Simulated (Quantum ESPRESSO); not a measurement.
# CmAs (Fm-3m) in Quantum ESPRESSO: reference runs, part 2 of 2

Quantum ESPRESSO 7.5.

## 7. Single point, PBE, collinear spin, ferromagnetic start, 26.71 Å³/atom

File pw.in:

```
&CONTROL
  calculation = 'scf'
  prefix = 'pwscf'
  outdir = './tmp'
  pseudo_dir = './pseudo'
  tprnfor = .true.
  tstress = .true.
  disk_io = 'nowf'
/
&SYSTEM
  ibrav = 0
  nat = 2
  ntyp = 2
  ecutwfc = 118
  nbnd = 33
  occupations = 'smearing'
  smearing = 'fd'
  degauss = 0.00367493
  nspin = 2
  starting_magnetization(1) = 0.25
  starting_magnetization(2) = 0
/
&ELECTRONS
  conv_thr = 4d-10
  electron_maxstep = 120
  mixing_beta = 0.3
/
ATOMIC_SPECIES
Cm   247.0703 Cm.upf
As    74.9216 As.upf
CELL_PARAMETERS angstrom
   0.0000000000    2.9893268210    2.9893268210
   2.9893268210    0.0000000000    2.9893268210
   2.9893268210    2.9893268210    0.0000000000
ATOMIC_POSITIONS crystal
Cm     0.5000000000    0.5000000000    0.5000000000
As     0.0000000000    0.0000000000    0.0000000000
K_POINTS automatic
8 8 8 0 0 0
```

Potentials or basis: unnamed-code NC SR PBE actinides with PseudoDojo.

Launch:

```sh
> OMP_NUM_THREADS=2 pw.x -in pw.in > pw.out
```

pw.out:

```text
[... set-up lines left out ...]
     Self-consistent Calculation

     iteration #  1     ecut=   118.00 Ry     beta= 0.30
     Davidson diagonalization with overlap
     ethr =  1.00E-02,  avg # of iterations =  4.2

     Threshold (ethr) on eigenvalues was too large:
     Diagonalizing with lowered threshold

     Davidson diagonalization with overlap
     ethr =  2.27E-04,  avg # of iterations =  2.3

     total energy              =    -871.99056214 Ry
     estimated scf accuracy    <       0.09729078 Ry
[... 94 lines left out ...]
     iteration # 11     ecut=   118.00 Ry     beta= 0.30
     Davidson diagonalization with overlap
     ethr =  2.26E-12,  avg # of iterations =  2.2

     Magnetic moment per site  (integrated on atomic sphere of radius R)
     atom   1 (R=0.292)  charge= 25.1085  magn=  6.7336
     atom   2 (R=0.292)  charge= 14.0612  magn= -0.0801

     End of self-consistent calculation

 ------ SPIN UP ------------

          k = 0.0000 0.0000 0.0000 (  7799 PWs)   bands (ev):

  -102.1992-102.1992-102.1992-102.1975-102.1975 -37.6940 -20.3479 -20.3479
   -20.3323 -20.3323 -20.3323  -7.4099  -7.4099  -7.4099   3.2252  10.9694
    10.9694  10.9694  11.2503  11.4366  11.4366  11.4366  15.2263  15.2263
    15.2263  15.3547  15.3547  15.3547  16.3268  16.3268  16.4854  21.9627
    29.1532
[... 203 lines left out ...]
  -102.1992-102.1992-102.1992-102.1975-102.1975 -37.6885 -20.3484 -20.3477
   -20.3320 -20.3320 -20.3315  -7.5973  -7.5500  -7.4665   4.5148  10.5874
    11.2159  11.2371  11.3212  11.3496  11.3746  11.3936  11.4995  12.2476
    12.5004  16.8728  17.0611  18.1418  18.8089  20.1781  22.2009  23.4417
    23.5867
[... 25 lines left out ...]
    30.1095
[... 203 lines left out ...]
   -98.1018 -98.1018 -98.1018 -98.0856 -98.0856 -33.7660 -20.3683 -20.3675
   -20.3521 -20.3521 -20.3516  -4.7184  -4.6337  -4.5132   4.5739  11.1100
    12.4969  12.5120  15.0217  15.0324  15.1786  15.2362  15.2999  15.3500
    15.4708  17.9572  18.1327  19.1752  20.1176  21.2737  23.0731  24.4342
    24.4413

          k =-0.7071 0.1768-0.0000 (  7810 PWs)   bands (ev):

   -98.1018 -98.1018 -98.1018 -98.0856 -98.0856 -33.7655 -20.3678 -20.3672
   -20.3525 -20.3517 -20.3515  -4.7251  -4.5887  -4.5722   4.2849  12.3597
    12.4311  12.8528  14.6744  15.1363  15.1924  15.2415  15.2661  15.3375
    15.6615  16.5625  18.2533  19.8089  20.1139  20.5944  21.2745  24.3695
    26.5587

          k =-0.7071 0.3536 0.0000 (  7848 PWs)   bands (ev):

   -98.1018 -98.1018 -98.1018 -98.0856 -98.0856 -33.7655 -20.3681 -20.3672
   -20.3521 -20.3521 -20.3515  -4.6572  -4.6572  -4.5840   4.4653  11.7266
    12.4844  12.4844  15.0123  15.0123  15.2158  15.2158  15.3017  15.3369
    15.4952  18.0418  18.0418  18.3977  20.4428  20.6062  24.2730  24.4562
    25.1286

     the Fermi energy is    14.2784 ev

!    total energy              =    -872.00716083 Ry
     estimated scf accuracy    <          8.9E-11 Ry
     smearing contrib. (-TS)   =      -0.00015801 Ry
     internal energy E=F+TS    =    -872.00700282 Ry

     The total energy is F=E-TS. E is the sum of the following terms:
     one-electron contribution =    -499.80226599 Ry
     hartree contribution      =     256.76894242 Ry
     xc contribution           =    -138.48928923 Ry
     ewald contribution        =    -490.48439002 Ry

     total magnetization       =     6.98 Bohr mag/cell
     absolute magnetization    =     7.15 Bohr mag/cell

     convergence has been achieved in  11 iterations

     Forces acting on atoms (cartesian axes, Ry/au):

     atom    1 type  1   force =    -0.00000000    0.00000000   -0.00000000
     atom    2 type  2   force =    -0.00000000   -0.00000000    0.00000000

     Total force =     0.000000     Total SCF correction =     0.000000

     Computing stress (Cartesian axis) and pressure

          total   stress  (Ry/bohr**3)                   (kbar)     P=      -14.81
  -0.00010067  -0.00000000  -0.00000000          -14.81       -0.00       -0.00
  -0.00000000  -0.00010067  -0.00000000           -0.00      -14.81       -0.00
  -0.00000000  -0.00000000  -0.00010067           -0.00       -0.00      -14.81

=------------------------------------------------------------------------------=
   JOB DONE.
=------------------------------------------------------------------------------=
```

It took 4.8 min on 2 threads of Intel Xeon Platinum 8488C (Sapphire Rapids), shared host; peak memory 0.38 GiB.

Results:

* Free energy: -11864.2618 eV
* Pressure: -1.5 GPa
* Band gap on the k mesh: none (metal or under the smearing width)
* Net moment: 6.98 μB per cell
* Absolute moment: 7.15 μB per cell
* Site moments: Cm +6.73; As -0.08 μB
* Valence electrons inside the program's atomic spheres: Cm 25.11; As 14.06

Caveat: the magnetic or orbital state may not be the lowest; spin-orbit coupling is left out, which moves the levels of the heavy elements.

## 8. Single point, PBE, collinear spin, ferromagnetic start, 27.23 Å³/atom

pw.in, as its differences from that of step 7:

```diff
@@ -31,5 +31,5 @@
 CELL_PARAMETERS angstrom
-   0.0000000000    2.9893268210    2.9893268210
-   2.9893268210    0.0000000000    2.9893268210
-   2.9893268210    2.9893268210    0.0000000000
+   0.0000000000    3.0083676326    3.0083676326
+   3.0083676326    0.0000000000    3.0083676326
+   3.0083676326    3.0083676326    0.0000000000
 ATOMIC_POSITIONS crystal
```

Launch:

```sh
> OMP_NUM_THREADS=2 pw.x -in pw.in > pw.out
```

It took 5.2 min on 2 threads of Intel Xeon Platinum 8488C (Sapphire Rapids), shared host; peak memory 0.38 GiB.

Results (log left out):

```yaml
Free_energy: -11864.2487 eV
Pressure: -2.6 GPa
Band_gap_on_the_k_mesh: none (metal or under the smearing width)
Net_moment: 6.99 μB per cell
Absolute_moment: 7.15 μB per cell
Site_moments: Cm +6.75; As -0.08 μB
Valence_electrons_inside_the_program's_atomic_spheres: Cm 25.14; As 14.09
```

Caveat: the magnetic or orbital state may not be the lowest; spin-orbit coupling is left out, which moves the levels of the heavy elements.

## 9. Equation of state, PBE, collinear spin, ferromagnetic start

Potentials or basis: unnamed-code NC SR PBE actinides with PseudoDojo.

This step only gathers the single runs of the series.

What came out:

| Quantity | Value |
| --- | --- |
| Equilibrium volume | 26.11 Å³/atom |
| Bulk modulus | 67 GPa |
| Pressure derivative of the bulk modulus | 3.6 |

Energy against volume, from the lowest point:
```tsv
volume (Å³/atom)	energy (meV/atom)
24.658	18.31
25.172	7.36
25.685	1.41
26.199	0.00
26.713	2.75
27.227	9.31
```

Caveat: the magnetic or orbital state may not be the lowest; spin-orbit coupling is left out, which moves the levels of the heavy elements.
